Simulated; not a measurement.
Li2CN2: stationary points along a deformation path

All numbers below come from an electronic-structure code, DFT LDA, scalar-relativistic, plane waves, PAW. The runs took a 420 eV cutoff, a Γ-centred 10×10×10 mesh and Gaussian smearing (0.05 eV). No spin polarisation. Energies are free energies at this smearing, counted from the undisturbed cell; pressure is positive in compression.

Zero of the scan (as given, not relaxed at this level; it stands at -3.1 GPa, and it needn't be the usual structure):

```yaml
crystal:
  lattice:
    - [-1.84350, 1.84350, 4.33400]
    - [1.84350, -1.84350, 4.33400]
    - [1.84350, 1.84350, -4.33400]
  atoms:
    - { symbol: Li, position: [0.75000, 0.25000, 0.50000] }
    - { symbol: Li, position: [0.25000, 0.75000, 0.50000] }
    - { symbol: C, position: [0.00000, 0.00000, 0.00000] }
    - { symbol: N, position: [0.14190, 0.14190, 0.00000] }
    - { symbol: N, position: [0.85810, 0.85810, 0.00000] }
```

At fixed volume and fractional coordinates, lengths along (0.000, 0.000, 1.000) are scaled against those across it; ρ is that ratio over its starting value. V = 11.783 Å³/atom. Δσ is the stress along the axis less the mean stress across it (compression positive).

```csv
ρ,ΔE (meV/atom),Δσ (GPa),space group
0.800,763.5,152.37,I4/mmm
0.850,385.4,103.13,I4/mmm
0.920,95.3,48.04,I4/mmm
0.960,22.3,22.39,I4/mmm
1.000,0.0,0.24,I4/mmm
1.050,28.2,-23.26,I4/mmm
1.100,104.1,-42.83,I4/mmm
1.200,353.5,-72.68,I4/mmm
1.300,681.2,-93.37,I4/mmm
```

Task: How does the stress give the slope of the energy, and where is the energy stationary?

Result: Along the path d ln(length) is 2/3 d ln ρ on the axis and −1/3 d ln ρ across it, so dE/d ln ρ = −(2/3) V Δσ: the energy falls with ρ where Δσ is positive. Δσ vanishes or changes sign between ρ = 1.000 and 1.050, a minimum (near 1.00 by linear interpolation). Pairs of stationary points between two samples would go unseen, and could change a minimum read from distant neighbours into a maximum.

Task: Integrate that slope from ρ = 1 to 1.200 by the trapezoid rule.

Result: With V/N in Å³ and 1 eV/Å³ = 160.2 GPa the slopes at ρ = 1.000, 1.050, 1.100, 1.200 are -12, 1141, 2100, 3564 meV/atom per unit of ln ρ. The steps add 27.5 + 75.4 + 246.4 = 349.3 meV/atom, against 353.5 from the energies; the trapezoid rule misses the curvature of the slope within each step.

Forces appear on the atoms along this scan, and letting them relax would lower the energy and soften the response.

Run times: 9 of the runs behind this (LDA single point; inputs of 5 atoms) took 2.7 to 3.5 s of wall time each (median 3 s), on one thread (processor not recorded). The program was a development build.
